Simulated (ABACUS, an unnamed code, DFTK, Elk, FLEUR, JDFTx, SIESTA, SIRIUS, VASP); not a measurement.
**GaP: programs and potentials compared**

```
Ga P
1.0
     0.00000    2.72525    2.72525
     2.72525    0.00000    2.72525
     2.72525    2.72525    0.00000
Ga P
1 1
Direct
  0.00000 0.00000 0.00000
  0.75000 0.75000 0.75000
```

Alike in all runs: task equation of state; functional PBEsol; k mesh 8 × 8 × 8; occupations fermi-dirac, width 0.05 eV; no spin polarisation; no spin-orbit coupling.

```json
{"program and potentials": "Elk, all-electron APW+lo, large basis", "plane-wave cutoff (eV)": "-", "notes": "-", "equilibrium volume (Å³/atom)": "20.11", "bulk modulus (GPa)": "84.9"}
{"program and potentials": "DFTK, PseudoDojo SR PBEsol 0.4.1 standard (PBEsol)", "plane-wave cutoff (eV)": "1088", "notes": "-", "equilibrium volume (Å³/atom)": "20.12", "bulk modulus (GPa)": "84.6"}
{"program and potentials": "JDFTx, PseudoDojo-SR-PBEsol-0.4.1-standard with smoothed tails", "plane-wave cutoff (eV)": "1088", "notes": "-", "equilibrium volume (Å³/atom)": "20.12", "bulk modulus (GPa)": "84.6"}
{"program and potentials": "ABACUS, PseudoDojo NC SR 0.4.1 PBEsol standard, plane waves", "plane-wave cutoff (eV)": "1102", "notes": "-", "equilibrium volume (Å³/atom)": "20.12", "bulk modulus (GPa)": "84.7"}
{"program and potentials": "SIRIUS, PseudoDojo 0.4.1 PBEsol standard (scalar relativistic)", "plane-wave cutoff (eV)": "1102", "notes": "-", "equilibrium volume (Å³/atom)": "20.12", "bulk modulus (GPa)": "84.6"}
{"program and potentials": "FLEUR, all-electron, FLAPW", "plane-wave cutoff (eV)": "-", "notes": "-", "equilibrium volume (Å³/atom)": "20.10", "bulk modulus (GPa)": "85.0"}
{"program and potentials": "SIRIUS, all-electron FP-LAPW, apw+lo standard", "plane-wave cutoff (eV)": "-", "notes": "-", "equilibrium volume (Å³/atom)": "20.10", "bulk modulus (GPa)": "85.2"}
{"program and potentials": "unnamed code, all-electron LAPW, scalar-relativistic", "plane-wave cutoff (eV)": "-", "notes": "-", "equilibrium volume (Å³/atom)": "20.10", "bulk modulus (GPa)": "84.9"}
{"program and potentials": "VASP, PBE PAW files Ga_d, P, 520 eV", "plane-wave cutoff (eV)": "520", "notes": "potentials made for PBE", "equilibrium volume (Å³/atom)": "20.10", "bulk modulus (GPa)": "84.7"}
{"program and potentials": "SIESTA, files PseudoDojo sr-pbesol-0.4.1-standard, DZP (energy shift 0.003 Ry; two zetas on semicore shells)", "plane-wave cutoff (eV)": "-", "notes": "atomic basis", "equilibrium volume (Å³/atom)": "20.27", "bulk modulus (GPa)": "84.9"}
```

The equilibrium volume spans 20.10 (SIRIUS, all-electron FP-LAPW, apw+lo standard) to 20.27 Å³/atom (SIESTA, files PseudoDojo sr-pbesol-0.4.1-standard, DZP (energy shift 0.003 Ry; two zetas on semicore shells)), with all-electron results at 20.10 to 20.11. The bulk modulus spans 84.6 (SIRIUS, PseudoDojo 0.4.1 PBEsol standard (scalar relativistic)) to 85.2 GPa (SIRIUS, all-electron FP-LAPW, apw+lo standard), with all-electron results at 84.9 to 85.2. Rows in atomic bases carry the error of their basis and grid, which can be large.

The functional is the same throughout but for its coding, so the spread measures potentials, basis and numerics; runs on potential files found faulty are left out.

Wall time of the runs with 2 atoms in the input: PBEsol equation of state in the unnamed code, 76 s on one thread. The hosts were shared, and the unnamed code was a development build.
